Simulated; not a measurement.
**What is wrong with this input? (Zr$_{3}$O)**

Intended: Zr$_{3}$O, PBE, plane waves and PAW. The input:

```yaml
crystal:
  lattice:
    - [5.6172009101, 0.0, 0.0]
    - [-2.8086004551, 4.8646386863, 0.0]
    - [0.0, 0.0, 5.185]
  atoms:
    - { symbol: Zr, position: [0.3333, 0.0, 0.0] }
    - { symbol: Zr, position: [0.3333, 0.3333, 0.5] }
    - { symbol: Zr, position: [0.0, 0.3333, 0.0] }
    - { symbol: Zr, position: [0.6667, 0.0, 0.5] }
    - { symbol: Zr, position: [0.6667, 0.6667, 0.0] }
    - { symbol: Zr, position: [0.0, 0.6667, 0.5] }
    - { symbol: O, position: [0.3333333333, 0.6666666667, 0.25] }
    - { symbol: O, position: [0.6666666667, 0.3333333333, 0.75] }
basis:
  ecutwfc: 420
kpoints:
  mp_grid: { grid: [6, 6, 8] }
hamiltonian:
  xc: pbe
scf:
  occupations: { method: gaussian, width: 0.1 }
  max_iter: 1
output:
  forces: true
  stress: true
  eigenvalues: true
```

Command:

```bash
dft run input.yaml --threads 2 --pin off --max-ram 5120MiB --backend cpu --events-out ev --progress --plain --runs-dir out
```

Output, shortened (HF is the Harris–Foulkes energy, dr2 the density residual in eV):

```text
Pseudopotential: Zr, paw, valence charge 12, recommended cutoff 420 eV (normal)
Pseudopotential: O, paw, valence charge 6, recommended cutoff 420 eV (normal)
Crystal: 8 atoms, lattice volume = 141.684 Å³
Basis set: ecut = 420 eV, 2777 PW (Γ), exchange–correlation on 80×80×72 points (8 copies of the dense FFT grid, shifted against one another)
Bands: 51, of which v1, the nominal top of the filled ones, is band 42 counted from 1 (41 counted from 0)
Symmetry: 12 space group operations
Space group: P6322 (ITA 182), of the structure as read, at distance tolerance 5.2e-5 Å
k-points: 35 of 288 (time reversal used)
Initial density: superposition of atomic densities, corrected by the library's trained network
SCF iter   1: HF=-26244.023571 eV  Δρ=8.03e-3  dr2=1.12e-1
Error: did not converge after 1 iterations: dr2 = 1.12e-1 (threshold 1.00e-7), under the density mixer `msr1`, which `scf.mixing.algorithm: auto` chose by the deck's other keys (type `scf.mixing.algorithm: msr1` to keep it); raise `scf.max_iter`, which need not help a stalled SCF …
```

Question: Name the fault and the cure.

Answer: The fault is too few SCF iterations allowed. The limit came before the density residual met its threshold. The cure is a higher or no limit.

The change to the input:

```diff
 scf:
-  max_iter: 1
```

With the mended input the run converges and gives a pressure of 1.87 GPa, a largest force of 0.465 eV/Å, no gap.

The mended run took 25 s on 2 threads of Intel(R) Xeon(R) Processor @ 2.50GHz (Skylake/Cascade Lake), on a shared host, peak memory 0.52 GiB.